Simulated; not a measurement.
input.yaml for CuCl

```yaml
crystal:
  lattice:
    - [0.0, 2.555898, 2.555898]
    - [2.555898, 0.0, 2.555898]
    - [2.555898, 2.555898, 0.0]
  atoms:
    - { symbol: Cu, position: [0.0, 0.0, 0.0] }
    - { symbol: Cl, position: [0.5, 0.5, 0.5] }
total_charge: -0.5
basis:
  ecutwfc: 420
  ecutrho_ratio: 6
kpoints:
  mp_grid: { grid: [6, 6, 6] }
hamiltonian:
  xc: pbe
scf:
  occupations: { method: gaussian, width: 0.1 }
output:
  forces: true
  stress: true
  eigenvalues: true
```

Command:

```bash
dft run input.yaml --threads 1 --pin off --max-ram 1331MiB --backend cpu --events-out ev --progress --plain --runs-dir out
```

From the log (HF is the Harris–Foulkes energy, dr2 the density residual in eV):

```text
Pseudopotential: Cu, paw, valence charge 19, recommended cutoff 420 eV (normal)
Pseudopotential: Cl, paw, valence charge 7, recommended cutoff 420 eV (normal)
Crystal: 2 atoms, lattice volume = 33.393 Å³
Basis set: ecut = 420 eV, 645 PW (Γ), exchange–correlation on 60×60×60 points (8 copies of the dense FFT grid, shifted against one another)
Bands: 18, of which v1, the nominal top of the filled ones, is band 13 counted from 1 (12 counted from 0)
Symmetry: 48 space group operations
Space group: Fm-3m (ITA 225), of the structure as read, at distance tolerance 3.2e-5 Å
k-points: 16 of 216
Initial density: superposition of atomic densities (neutral atoms scaled as one to the charged cell's electrons: chi_scale 0, normalization atom), corrected by the library's trained network
SCF iter   1: HF=-7704.375251 eV  Δρ=4.86e-1  dr2=5.31e1
SCF iter   2: HF=-7709.641542 eV  Δρ=3.87e-1  dr2=2.47e1
SCF iter   3: HF=-7701.511928 eV  Δρ=2.13e-1  dr2=8.13e0
SCF iter   4: HF=-7699.486133 eV  Δρ=6.70e-2  dr2=1.06e0
   ...
SCF iter   9: HF=-7699.367502 eV  Δρ=4.01e-4  dr2=3.97e-5
SCF iter  10: HF=-7699.367502 eV  Δρ=2.08e-5  dr2=1.07e-7
SCF iter  11: F=-7699.367502 eV  HF=-7699.367502 eV  Δρ=1.14e-6  dr2=3.11e-10
SCF 1 converged in 11 iterations: F = -7699.367502 eV  dr2 = 3.11e-10
SCF converged after 11 iterations
Free energy (F): -7699.367502 eV
E sigma→0 (E₀):  -7699.365917 eV
Entropy (-TS):   -0.003170 eV (-1.585 meV/atom)
Fermi energy:    11.891570 eV
--- Forces (eV/Å), atoms counted from 1 ---
  atom   1  Cu    -0.00000000     0.00000000     0.00000000
  atom   2  Cl     0.00000000     0.00000000     0.00000000
--- Stress (GPa, compression-positive) ---
        7.608301       0.000000       0.000000
        0.000000       7.608301      -0.000000
       -0.000000       0.000000       7.608301
  P = ⅓ Tr σ = 7.6083 GPa (76.083 kbar)
```

These settings were drawn at random to show what each does; none of the numbers is a converged property of the crystal. The charged cell sits in a uniform compensating background.

Run times: of two timed runs behind this (PBE single point; inputs of 2 atoms), the shorter took 3.1 s of wall time and the longer 5.3 s, on one thread (processor not recorded). The program was a development build.
